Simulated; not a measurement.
Level of theory: DFT PBE, scalar-relativistic, plane waves, PAW. All cells share a 420 eV cutoff and Γ-centred k meshes spaced at most about 0.3 Å⁻¹ (about 0.25 or finer for metals, 2π included). No spin polarisation.

Temperature and zero-point effects are left out.

Two forms of LiBe were relaxed alike.

A. Space group Pmmn (No. 59), orthorhombic, a = 2.628 Å, b = 2.714 Å, c = 6.792 Å. Li is surrounded by 5 Be at 2.57–2.70 Å, 4 Li at 2.63–2.71 Å and 4 Li at 3.02 Å; around Be lie 4 Be at 2.12 Å, 5 Li at 2.57–2.70 Å and 4 Be at 2.63–2.71 Å.

B. Space group P1 (No. 1), triclinic, a = 2.278 Å, b = 2.467 Å, c = 4.322 Å, α = 87.2°, β = 84.4°, γ = 63.3°. Around Li lie 2 Li at 2.28 Å, 6 Be at 2.46–2.78 Å and 4 Li at 2.47–2.50 Å; Be is surrounded by 2 Be at 2.28 Å, 6 Li at 2.46–2.78 Å and 4 Be at 2.47–2.50 Å.

Question: Which would you expect to be lower, and how large is the difference?

Answer: A is lower, by 118 meV/atom. A has space group Pmmn (No. 59), 12.1 Å³/atom and no gap on its mesh; B has Li and Be ordered on hcp sites, space group P1 (No. 1), 10.8 Å³/atom and no gap. Counting all near atoms (those within 1.25 times the shortest distance at each site; a plus sign parts nearer from farther groups), A has Li 9+4, Be 4+6 and B has Li 12, Be 12. The lower one is the more open, so pressure narrows the difference. Even the lower one lies +0.14 eV/atom against the reference forms of the elements (uncorrected), so neither is stable at this level. Origin: A, reached from a Materials Project cell (its symmetry changed); B, invented, then shaken at random and relaxed again.

Cells relaxed within their symmetry can be saddle points.
